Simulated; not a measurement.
**How much do the gradients of Ti5Ge3 depend on the method?**

Cell: a computed structure from the Materials Project (it need not be an observed phase), atoms as given.

Space group P6_3/mcm (No. 193); a = 7.5496, c = 5.1989 Å, γ = 120.00°.

| site | Wyckoff | site symmetry | x | y | z |
| --- | --- | --- | --- | --- | --- |
| Ti1 | 6g | m2m | 0.0000 | 0.7492 | 0.7500 |
| Ti4 | 4d | 3.2 | 0.3333 | 0.6667 | 0.5000 |
| Ge | 6g | m2m | 0.6107 | 0.6107 | 0.7500 |

One atom of each set is listed.

First run. The numbers come from a DFT calculation (PBE, plane waves and PAW, scalar-relativistic, 420 eV cutoff, Γ-centred 5×5×7 k-points, Fermi–Dirac smearing 0.05 eV).

```tsv
site	V_zz (10²¹ V/m²)	η
Ti1	-3.76	0.17
Ti4	-1.61	0.00
Ge	7.55	0.68
```

Second run. The same atoms and settings, except that the functional is r2SCAN and the cutoff is 500 eV.

(1) Given the first result, estimate the second.

Answers

(1) 

```json
{"site": "Ti1", "V_zz": "-3.77", "η": "0.12", "change of V_zz": "-0.01"}
{"site": "Ti4", "V_zz": "-1.44", "η": "0.00", "change of V_zz": "+0.17"}
{"site": "Ge", "V_zz": "7.81", "η": "0.68", "change of V_zz": "+0.26"}
```

The largest change of V_zz is on Ge, from 7.55 to 7.81. In per cent, |V_zz| changes by 0 on Ti, +4 on Ge (all sites that start above 2).

The run finds no gap above 0.1 eV (a metal, or nearly one), so the gradients can move by 10 % or more with the k-mesh.

Of two timed runs behind this (inputs of 16 atoms), the shorter needed 59 s of wall time and the longer 1.7 min, on one thread of Intel Xeon Platinum 8259CL (Skylake/Cascade Lake). Launch command: `dft run input.yaml --threads 1 --pin off --max-ram 2560MiB --backend cpu --events-out ev --progress --plain --runs-dir out`. The hosts were shared, and the program was a development build.
